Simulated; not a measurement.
# What a change of settings does to a run on NaNO₂

The cell comes from COD entry 1010525, which wasn't checked; take it as a given geometry. It differs from other determinations.

First run: DFT, LDA, PAW with the program's default frozen-core files, scalar-relativistic.

Command: `dft run input.yaml --threads 1 --pin off --max-ram 3072MiB --backend cpu --events-out ev --progress --plain --runs-dir out` The run took about 52 s on 1 thread of a shared machine.

```yaml
crystal:
  lattice:
    - [-1.775, 2.685, 2.78]
    - [1.775, -2.685, 2.78]
    - [1.775, 2.685, -2.78]
  atoms:
    - { symbol: Na, position: [0.583, 0.583, 0.0] }
    - { symbol: "N", position: [0.083, 0.083, 0.0] }
    - { symbol: O, position: [0.194, 0.0, 0.194] }
    - { symbol: O, position: [0.806, 0.0, 0.806] }
kpoints:
  mp_grid: { grid: [10, 10, 10] }
  band_path:
    path:
      - [0.0, 0.0, 0.0]
      - [0.5, 0.5, -0.5]
      - [0.3519171174, 0.6480828826, -0.3519171174]
      - [-0.3519171174, 0.3519171174, 0.3519171174]
      - [0.0, 0.0, 0.0]
      - [0.4832056118, -0.4832056118, 0.4832056118]
      - [0.5167943882, 0.4832056118, -0.4832056118]
      - [0.5, 0.5, -0.5]
      - [0.0, 0.0, 0.0]
    npoints: 14
scf:
  occupations: { method: fermi_dirac, width: 0.03 }
hamiltonian:
  xc: lda
  pseudopotentials: { kind: paw }
output:
  forces: true
  stress: true
  eigenvalues: true
  efg: { contact_densities: true }
  populations: true
  bader: true
  dos: { projected: true, de: 0.2, e_range: [-14, 8] }
  write_density: true
  write_potential: true
  elf: true
  volumetric_format: npy
```

Result: converged; pressure 18.29 GPa; largest force 13.502 eV/Å; gap on the k mesh 1.76 eV; 7 SCF iterations.

The input is then changed:

```diff
@@ -10,5 +10,5 @@
     - { symbol: O, position: [0.806, 0.0, 0.806] }
 kpoints:
-  mp_grid: { grid: [10, 10, 10] }
+  mp_grid: { grid: [7, 7, 7], shift: [0.5, 0.5, 0.5] }
   band_path:
     path:
@@ -34,9 +34,3 @@
   efg: { contact_densities: true }
   populations: true
-  bader: true
-  dos: { projected: true, de: 0.2, e_range: [-14, 8] }
-  write_density: true
-  write_potential: true
-  elf: true
-  volumetric_format: npy
```

Question: What does the second run give?

Answer: It converged; energy at zero smearing 0.0 meV/atom from the first run; pressure 18.29 GPa; largest force 13.502 eV/Å; gap on the k mesh 1.77 eV (the mesh can miss the band edges); 7 SCF iterations.

The results part of its log:

```
SCF 1 converged in 7 iterations: F = -2947.955519 eV  dr2 = 4.45e-9
  greatest PAW one-centre occupation: 0.999 electrons in one spin orbital (limit 2), on the Na atom at site 0 (counted from 0), in its partial waves of l = 0
NSCF: frozen V_eff on 113 k-points
SCF converged after 7 iterations
Free energy (F): -2947.955519 eV
Harris-Foulkes:  -2947.955519 eV  (|F-HF|=1.19e-9)
Internal energy: -2947.955519 eV  (E = F + TS)
E sigma→0 (E₀):  -2947.955519 eV
Fermi energy:    4.761624 eV
--- Per-component energies (eV) ---
  E_band       = -343.132084
  E_kinetic    = 607.620121
  E_local      = -2544.647482  (includes V_loc(G=0)·N_el)
  E_nonlocal   = 268.411190
  E_hartree    = 885.550289
  E_xc         = -239.563374
  E_vxc        = -308.122331  (∫ρ·V_xc dr)
  E_paw        = -659.983158  (= ΣΔE_a)
  E_vpaw       = -137.501083  (= ΣTr[D̂ρ^β])
  E_aug_tail   = 0.005116  (compensation charges beyond the density's cutoff)
  E_ewald      = -1265.762998
  E_core_change = 0.414777  (= ΣΔE_core)
  E_smearing   = -0.000000  (= −TS)
  E_closure    = -0.000000  (closes the sum)
  Σ components = -2947.955519   (vs F -2947.955519, Δ=0.00e0)
--- Forces (eV/Å), atoms counted from 1 ---
  atom   1  Na     0.00000000     0.00000000    -0.39641730
  atom   2  N      0.00000000     0.00000000    13.50207763
  atom   3  O      0.00000000     6.70126670    -6.55283236
  atom   4  O      0.00000000    -6.70126670    -6.55283236
  max |Σ_I F_I| component: 4.40e-6 eV/Å
--- Stress (GPa, compression-positive) ---
       -1.412436       0.000000       0.000000
        0.000000      39.886877       0.000000
        0.000000       0.000000      16.381918
  P = ⅓ Tr σ = 18.2855 GPa (182.855 kbar)
--- PAW observables at the nuclei: V_zz in 10²¹ V/m², potentials from the cell's mean, atoms counted from 1 ---
  atom   1  Na V_zz =    -0.622038   η = 0.1657   by run symmetry: allowed
            electrostatic potential = -974.630767 V   contact ρ = 5836.630929 e/Å³
  atom   2  N  V_zz =   -14.022485   η = 0.3340   by run symmetry: allowed
            electrostatic potential = -505.331612 V   contact ρ = 1391.113579 e/Å³
  atom   3  O  V_zz =   -16.767109   η = 0.4024   by run symmetry: allowed
            electrostatic potential = -615.907082 V   contact ρ = 2125.849401 e/Å³
  atom   4  O  V_zz =   -16.767109   η = 0.4024   by run symmetry: allowed
            electrostatic potential = -615.907082 V   contact ρ = 2125.849401 e/Å³
--- Band table (eV; the first three rows and the last of 64) ---
  k-point 0: bands = ["-47.1233", "-24.2117", "-20.0044", "-19.6411", "-19.6159", "-19.5866", "-7.3158", "-5.7652", "-5.4134", "-5.1010", "-0.8528", "-0.3263", "3.1032", "6.1472", "7.8743", "12.2364", "13.7221"]
  k-point 1: bands = ["-47.1226", "-24.1882", "-20.0190", "-19.6457", "-19.6156", "-19.5941", "-7.1544", "-6.0419", "-5.4852", "-5.1090", "-1.0404", "-0.2963", "3.4837", "5.9775", "8.7281", "11.8459", "12.9178"]
  k-point 2: bands = ["-47.1219", "-24.1670", "-20.0859", "-19.6453", "-19.6144", "-19.5490", "-7.0348", "-6.2396", "-5.4459", "-5.2209", "-1.2191", "-0.2428", "3.7825", "5.9111", "9.8070", "11.5173", "11.7592"]
  k-point 63: bands = ["-47.1232", "-24.1735", "-20.1807", "-19.6367", "-19.6237", "-19.4810", "-7.3942", "-5.7924", "-5.5671", "-5.2652", "-0.5300", "0.2997", "3.6170", "6.5511", "9.4106", "10.2881", "10.5674"]
--- Löwdin populations: 4 sites ---
  site symbol       q [e]
     0     Na      8.3730
     1      N      4.6159
     2      O      6.3644
     3      O      6.3644
  spilling = 0.010858 (of n_electrons = 26.000000)
```
